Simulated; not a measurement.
## TlI: smallest direct gap on path against volume per atom

All results are calculated. Periodic Kohn-Sham DFT of a crystal at fixed atoms; Kohn-Sham levels at symmetry points; band -1 is the highest filled and +1 the lowest empty one at that point, spin up along a +z start moment.

Cell of the first row (space group Pm-3m, No. 221):
```
CELL_PARAMETERS angstrom
4.11230 0.00000 0.00000
0.00000 4.11230 0.00000
0.00000 0.00000 4.11230
ATOMIC_POSITIONS crystal
Tl 0.00000 0.00000 0.00000
I 0.50000 0.50000 0.50000
```

Settings of every row: method all-electron LAPW; functional LDA; relativity scalar; k mesh 6x6x6; filling fermi-dirac; smearing width 0.03 eV; basis error target 0.5 meV/atom; nucleus gaussian.

Atom start moment: 0 on all atoms.

Limits: no spin-orbit coupling on heavy atoms; semilocal functionals narrow a gap, while the missing spin-orbit coupling can widen it by more in compounds of such heavy elements, so these gaps are no guide to the real ones.

| row | volume per atom (Å³) | smallest direct gap on path (eV) | band gap (eV) |
| --- | --- | --- | --- |
| 1 | 34.772 | 1.678 | 1.243 |
| 2 | 35.511 | 1.725 | 1.323 |
| 3 | 36.251 | 1.77 | 1.398 |
| 4 | 36.621 | 1.791 | 1.433 |
| 5 | 36.991 | ? | ? |
| 6 | 37.361 | 1.832 | 1.501 |
| 7 | 37.731 | 1.851 | 1.532 |
| 8 | 38.471 | 1.888 | 1.593 |
| 9 | 39.211 | 1.923 | 1.648 |

Question: what smallest direct gap on path should row 5 give?

Worked fit of smallest direct gap on path. Take t = volume per atom − 37, in Å³. The shown rows have t = -2.228, -1.489, -0.749, -0.379, 0.361, 0.731, 1.471, 2.211. Least squares give smallest direct gap on path = 1.8122 + 0.05509 × t − 0.0023 × t² eV; a straight line predicts inner rows, each left out in turn, worse (root mean square 0.0037 against 0.0003 eV). All shown rows lie on it to the printed digit. The withheld row has t = -0.009, so the fit gives 1.8122 + 0.05509 × (-0.009) − 0.0023 × (-0.009)² = 1.812 eV.

The calculation gave 1.812 eV. The fit meets it to the printed digit.

The other values of row 5: band gap 1.468 eV.

Timing: 9 timed runs behind this (inputs of 2 atoms) needed 12 to 29 s of wall time each (median 12 s), on one thread of Arm Neoverse V2. Launch command: `dft run input.yaml --threads 1 --pin off --max-ram 3072MiB --backend cpu --events-out ev --progress --plain --runs-dir out`. The hosts were shared with other jobs. The program was a development build.
